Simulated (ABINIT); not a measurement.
# CoCN (R3m) in ABINIT: reference runs

How does CoCN come out in PBE? The cell is run as given.

Program: ABINIT 10.8.3 (patched build). These are calculated values, not measurements. Logs are shortened: lines on timing, memory, paths and dates and some standing lists are left out, and cuts for length are marked. The log counts tension as positive stress, the text compression.

### Step 1. The crystal as given

It takes space group R3m (No. 160, trigonal). The conventional cell has a = 2.804 Å, b = 2.804 Å, c = 10.821 Å, α = 90.00°, β = 90.00°, γ = 120.00°. Co (site symmetry 3m) has 3 N at 1.99 Å and 3 C at 2.00 Å as nearest neighbours. N (site symmetry 3m) is surrounded by 1 C at 1.27 Å. Around C (site symmetry 3m) lie 1 N at 1.27 Å.

The cell comes from a database or a generator and needn't be the stable form of this composition.

### Step 2. Single point, PBE, collinear spin, ferromagnetic start

run.abi

```
# Pseudopotentials
pp_dirpath "./"
pseudos "Co.GGA_PBE-JTH.xml, N.GGA_PBE-JTH.xml, C.GGA_PBE-JTH.xml"

# Structure
acell 3*1.0
rprim
     2.6493737846     1.5296166678     6.8163135636
    -2.6493737846     1.5296166678     6.8163135636
     0.0000000000    -3.0592333355     6.8163135636
ntypat 3
znucl 27 7 6
natom 3
typat 1 2 3
xcart
     0.0000000000     0.0000000000     0.0271068891
     0.0000000000     0.0000000000     6.0796694263
     0.0000000000     0.0000000000     4.8140717165 Angstrom

# Plane-wave basis
ecut 26.0
pawecutdg 48.0
pawxcdev 0
pawovlp 30

# k points
kptopt 1
ngkpt 11 11 11
nshiftk 1
shiftk 0.0 0.0 0.0

# Exchange and correlation
ixc 11

# Bands and occupations
nband 18
occopt 3
tsmear 0.05 eV

# Spin
nsppol 2
spinat
     0.0000000000     0.0000000000     2.0000000000
     0.0000000000     0.0000000000     0.0000000000
     0.0000000000     0.0000000000     0.0000000000

# SCF cycle
nstep 100
tolvrs 1.0e-9

# Output
iomode 3
prtwf 0
prtden 0
prteig 0
prtebands 0
```

Potentials or basis: JTH PAW PBE v2.0.

Started as:

```
> abinit run.abi > log 2>&1
```

run.abo:

```text
.Version 10.8.3 of ABINIT
 Symmetries : space group R3 m (#160); Bravais hR (rhombohedral)
================================================================================
 Values of the parameters that define the memory need of the present run
     intxc =       0    ionmov =       0      iscf =      17    lmnmax =      18
     lnmax =       6     mgfft =      36  mpssoang =       3    mqgrid =    3001
     natom =       3  nloc_mem =       2    nspden =       2   nspinor =       1
    nsppol =       2      nsym =       6    n1xccc =       1    ntypat =       3
    occopt =       3   xclevel =       2
       mpw =        1063          nfft =       46656          nkpt =         146
 PAW method is used; the additional fine FFT grid is defined by:
   mgfftf=        48    nfftf =    110592
================================================================================
================================================================================

--------------------------------------------------------------------------------
------------- Echo of variables that govern the present computation ------------
--------------------------------------------------------------------------------
 -outvars: echo values of preprocessed input variables --------
            acell      1.0000000000E+00  1.0000000000E+00  1.0000000000E+00 Bohr
              amu      5.89332000E+01  1.40067400E+01  1.20110000E+01
             ecut      2.60000000E+01 Hartree
                       outvar_i_n : Printing only first  50 k-points.
              ixc          11
                       outvar_i_n : Printing only first  50 k-points.
         kptrlatt       11    0    0      0   11    0      0    0   11
          kptrlen      5.82862233E+01
            natom           3
            nband          18
            ngfft          36      36      36
          ngfftdg          48      48      48
             nkpt         146
           nspden           2
           nsppol           2
            nstep         100
             nsym           6
           ntypat           3
                       prtocc : prtvol=0, do not print more k-points.
                       1.000000  1.000000  1.000000  1.000000  1.000000  1.000000
                       1.000000  1.000000  1.000000  1.000000  1.000000  1.000000
                       1.000000  0.000000  0.000000  0.000000  0.000000  0.000000
                       1.000000  1.000000  1.000000  1.000000  1.000000  1.000000
                       1.000000  1.000000  1.000000  1.000000  1.000000  1.000000
                       1.000000  0.000000  0.000000  0.000000  0.000000  0.000000
[... 142 lines left out ...]
                       1.000000  1.000000  1.000000  1.000000  1.000000  1.000000
                       1.000000  0.000000  0.000000  0.000000  0.000000  0.000000
                       prtocc : prtvol=0, do not print more k-points.
           occopt           3
        pawecutdg      4.80000000E+01 Hartree
          pawovlp      3.0000000000E+01
         pawxcdev           0
           prtden           0
        prtebands           0
           prteig           0
            prtwf           0
            rprim      2.6493737846E+00  1.5296166678E+00  6.8163135636E+00
                      -2.6493737846E+00  1.5296166678E+00  6.8163135636E+00
                       0.0000000000E+00 -3.0592333355E+00  6.8163135636E+00
          spgroup         160
           spinat      0.0000000000E+00  0.0000000000E+00  2.0000000000E+00
                       0.0000000000E+00  0.0000000000E+00  0.0000000000E+00
                       0.0000000000E+00  0.0000000000E+00  0.0000000000E+00
           tolvrs      1.00000000E-09
           tsmear      1.83746611E-03 Hartree
            typat      1  2  3
           useylm           1
                       outvars : Printing only first  50 k-points.
           xangst      1.7761798366E-19  1.5007341398E-18  2.7106889100E-02
                      -4.8571467661E-17  2.9598148553E-11  6.0796694263E+00
                       1.0109683944E-16  2.3409432680E-11  4.8140717165E+00
            xcart      3.3564934416E-19  2.8359765120E-18  5.1224596524E-02
                      -9.1786771413E-17  5.5932394600E-11  1.1488910152E+01
                       1.9104533874E-16  4.4237416527E-11  9.0972770947E+00
             xred      2.5050000046E-03  2.5050000046E-03  2.5050000046E-03
                       5.6183400038E-01  5.6183400038E-01  5.6183400038E-01
                       4.4487767030E-01  4.4487767030E-01  4.4487767030E-01
            znucl       27.00000    7.00000    6.00000

================================================================================

 chkinp: Checking input parameters for consistency.

================================================================================
== DATASET  1 ==================================================================

--- !DatasetInfo
[... 130 lines left out ...]
    3  C   1.50737     1.300554     1.300554      2.601108    -0.000001
 ------------------------------------------------------------------------------------------------------------
  Sum:                10.454890    10.454890     20.909780     0.000000
 Total magnetization (from the atomic spheres):                0.000000
 Total magnetization (exact up - dn):                         -0.000000

================================================================================

 ----iterations are completed or convergence reached----

 Mean square residual over all n,k,spin=   50.084E-11; max=  61.596E-08
 reduced coordinates (array xred) for    3 atoms
       0.002505000005      0.002505000005      0.002505000005
       0.561834000376      0.561834000376      0.561834000376
       0.444877670302      0.444877670302      0.444877670302
 rms dE/dt=  4.0990E-04; max dE/dt=  1.0079E-04; dE/dt below (all hartree)
    1      -0.000003685302     -0.000003685302     -0.000003685302
    2      -0.000702770981     -0.000702770981     -0.000702770981
    3       0.000100788304      0.000100788304      0.000100788304

 cartesian coordinates (angstrom) at end:
    1      0.00000000000000     0.00000000000000     0.02710688910000
    2     -0.00000000000000     0.00000000002960     6.07966942630000
    3      0.00000000000000     0.00000000002341     4.81407171650000

 cartesian forces (hartree/bohr) at end:
    1      0.00000000000000     0.00000000000000    -0.00002907789130
    2     -0.00000000000000    -0.00000000000000     0.00007348277780
    3      0.00000000000000     0.00000000000000    -0.00004440488650
 frms,max,avg= 3.0215957E-05 7.3482778E-05   0.000E+00  0.000E+00  2.962E-05 h/b

 cartesian forces (eV/Angstrom) at end:
    1      0.00000000000000     0.00000000000000    -0.00149524528949
    2     -0.00000000000000    -0.00000000000000     0.00377863636104
    3      0.00000000000000     0.00000000000000    -0.00228339107155
 frms,max,avg= 1.5537670E-03 3.7786364E-03   0.000E+00  0.000E+00  1.523E-03 e/A
 length scales=  1.000000000000  1.000000000000  1.000000000000 bohr
              =  0.529177210544  0.529177210544  0.529177210544 angstroms
 Fermi (or HOMO) energy (hartree) =   0.38549   Average Vxc (hartree)=  -0.45936
 Magnetization (Bohr magneton)=  2.92678219E-08
 Total spin up =  1.30000000E+01   Total spin down =  1.30000000E+01
 Eigenvalues (hartree) for nkpt= 146  k points, SPIN UP:
 kpt#   1, nband= 18, wtk=  0.00075, kpt=  0.0000  0.0000  0.0000 (reduced coord)
  -3.11406   -1.76561   -1.76561   -1.76170   -0.33328    0.04405    0.07189    0.25906
   0.25906    0.30350    0.30350    0.33159    0.33359    0.33359    0.62249    0.62249
   0.75930    0.78593
      occupation numbers for kpt#   1
   1.00000    1.00000    1.00000    1.00000    1.00000    1.00000    1.00000    1.00000
   1.00000    1.00000    1.00000    1.00000    1.00000    1.00000    0.00000    0.00000
   0.00000    0.00000
 prteigrs : prtvol=0 or 1, do not print more k-points.

 Eigenvalues (hartree) for nkpt= 146  k points, SPIN DOWN:
 kpt#   1, nband= 18, wtk=  0.00075, kpt=  0.0000  0.0000  0.0000 (reduced coord)
  -3.11406   -1.76561   -1.76561   -1.76170   -0.33328    0.04405    0.07189    0.25906
   0.25906    0.30350    0.30350    0.33159    0.33359    0.33359    0.62249    0.62249
   0.75930    0.78593
      occupation numbers for kpt#   1
   1.00000    1.00000    1.00000    1.00000    1.00000    1.00000    1.00000    1.00000
   1.00000    1.00000    1.00000    1.00000    1.00000    1.00000    0.00000    0.00000
   0.00000    0.00000
 prteigrs : prtvol=0 or 1, do not print more k-points.

--- !EnergyTerms
iteration_state     : {dtset: 1, }
comment             : Components of total free energy in Hartree
kinetic             :  2.10892104754263E+01
hartree             :  4.70665536642787E+01
xc                  : -7.97818982950142E+00
Ewald energy        : -1.02117815230473E+02
psp_core            :  3.54344837054956E+00
local_psp           : -1.51319794656246E+02
PAW spherical_terms :  2.75721289878471E+01
internal            : -1.62144458218118E+02
'-kT*entropy'       : -2.91162853718885E-04
total_energy        : -1.62144749380972E+02
total_energy_eV     : -4.41218340316342E+03
...

--- !EnergyTermsDC
iteration_state     : {dtset: 1, }
comment             : '"Double-counting" decomposition of free energy'
band_energy         : -1.37494874128880E+01
Ewald energy        : -1.02117815230473E+02
psp_core            :  3.54344837054956E+00
xc_dc               : -4.55575411084803E+01
PAW spherical_terms : -4.26306349298110E+00
internal            : -1.62144458874273E+02
'-kT*entropy'       : -2.91162853718885E-04
total_energy_dc     : -1.62144750037126E+02
total_energy_dc_eV  : -4.41218342101829E+03
...

--- !EnergyTermsWithPAWCore
iteration_state     : {dtset: 1, }
comment             : 'Components of total free energy, including PAW core contributions'
Total energy        : -1.48627397481847E+03
Total energy DC     : -1.48627397547462E+03
Total energy (eV)   : -4.04435751961348E+04
Total energy DC (eV): -4.04435752139897E+04
...

 Cartesian components of stress tensor (hartree/bohr^3)
  sigma(1 1)=  2.62262365E-05  sigma(3 2)= -1.04672115E-13
  sigma(2 2)=  2.62262352E-05  sigma(3 1)=  0.00000000E+00
  sigma(3 3)=  4.92882272E-05  sigma(2 1)=  0.00000000E+00

-Cartesian components of stress tensor (GPa)         [Pressure= -9.9777E-01 GPa]
- sigma(1 1)=  7.71602517E-01  sigma(3 2)= -3.07955995E-09
- sigma(2 2)=  7.71602480E-01  sigma(3 1)=  0.00000000E+00
- sigma(3 3)=  1.45010971E+00  sigma(2 1)=  0.00000000E+00

== END DATASET(S) ==============================================================
================================================================================

 -outvars: echo values of variables after computation  --------
            acell      1.0000000000E+00  1.0000000000E+00  1.0000000000E+00 Bohr
           etotal     -1.6214475004E+02
            fcart      1.6871668334E-21  2.3860652555E-21 -2.9077891300E-05
                      -3.5801401528E-21 -7.7014283385E-21  7.3482777802E-05
                       1.8929733194E-21  5.3153630830E-21 -4.4404886502E-05
            rprim      2.6493737846E+00  1.5296166678E+00  6.8163135636E+00
                      -2.6493737846E+00  1.5296166678E+00  6.8163135636E+00
                       0.0000000000E+00 -3.0592333355E+00  6.8163135636E+00
           strten      2.6226236477E-05  2.6226235248E-05  4.9288227229E-05
                      -1.0467211505E-13  0.0000000000E+00  0.0000000000E+00
           xangst      1.7761798366E-19  1.5007341398E-18  2.7106889100E-02
                      -4.8571467661E-17  2.9598148553E-11  6.0796694263E+00
                       1.0109683944E-16  2.3409432680E-11  4.8140717165E+00
             xred      2.5050000046E-03  2.5050000046E-03  2.5050000046E-03
                       5.6183400038E-01  5.6183400038E-01  5.6183400038E-01
                       4.4487767030E-01  4.4487767030E-01  4.4487767030E-01
 Calculation completed.
```

Wall time 8.9 min (1 thread of Intel Xeon Platinum 8375C at 2.90GHz (Ice Lake), shared host); peak memory 0.28 GiB.

Results:

```
Free energy            : -4412.1834 eV
Pressure               : -1.0 GPa
Largest force          : 0.004 eV/Å
Band gap on the k mesh : none (metal or under the smearing width)
Net moment             : 0.00 μB per cell
```

Forces in eV/Å, atoms in the order of the input:
```
Co   0.000  0.000 -0.001
N    0.000  0.000  0.004
C    0.000  0.000 -0.002
```

Caveat: the starting moments collapsed, and a magnetic state may lie lower; the atomic spheres overlap.
